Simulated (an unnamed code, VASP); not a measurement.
**GaAs in VASP and in the unnamed code**

```
CELL_PARAMETERS angstrom
4.07192 0.00000 0.00000
-2.03596 3.52638 0.00000
0.00000 0.00000 6.71528
ATOMIC_POSITIONS crystal
As 0.66667 0.33333 0.87402
As 0.33333 0.66667 0.37402
Ga 0.66667 0.33333 0.49998
Ga 0.33333 0.66667 0.99998
```

Change from the starting cell: volume scaled by 1.06.

Alike in both runs: task single point; functional PBEsol; k mesh 8 × 8 × 4; occupations fermi-dirac, width 0.05 eV; no spin polarisation.

|  | VASP | unnamed code |
| --- | --- | --- |
| version | VASP 6.6.1 | unnamed code |
| potentials or method | VASP PAW PBE potentials, release 64 (As, Ga_d) | unnamed-code PAW |
| plane-wave cutoff (eV) | 520 | 420 |
| valence electrons in the cell | 36 | 56 |

The unnamed code gave:

- gap on the k mesh at the Fermi level (eV): none
- pressure (GPa): -3.7
- largest component of the traceless stress (GPa): 0.07
- rms of the force components (eV/Å): 0.004

**Question.** What did VASP give for the same quantities?

**Answer.** gap on the k mesh at the Fermi level (eV): none; pressure (GPa): -3.6; largest component of the traceless stress (GPa): 0.08; rms of the force components (eV/Å): 0.004.

Atom by atom the forces differ by 0.000 eV/Å (rms over components). A gap of «none» marks a metal or a gap that the smearing closes. With one functional, cell and mesh, what is left measures potentials, basis and numerics. The two sets of potentials don't hold the same shells in valence.

Caveats: the PAW data sets were made with another functional, which shifts forces and pressure a little (VASP); the PAW data sets come from PBE, with cores solved anew for the run's functional, which leaves a small shift of forces and pressure (unnamed code).

Run times:

|  | VASP | unnamed code |
| --- | --- | --- |
| wall time | not given | 7 s |
| run on | 1 core | 1 thread |
| processor | Intel Xeon Platinum 8488C (Sapphire Rapids) | Intel Xeon at 2.3 GHz |
| launch command | `mpirun -np 1 vasp_std > vasp.out` | `dft run input.yaml --threads 1 --pin off --max-ram 3584MiB --backend cpu --events-out ev --progress --plain --runs-dir out` |

Each run was timed once on a shared host, so it is rough. A run may also have computed things that aren't shown. The unnamed code was a development build. These times show the scale of the cost.
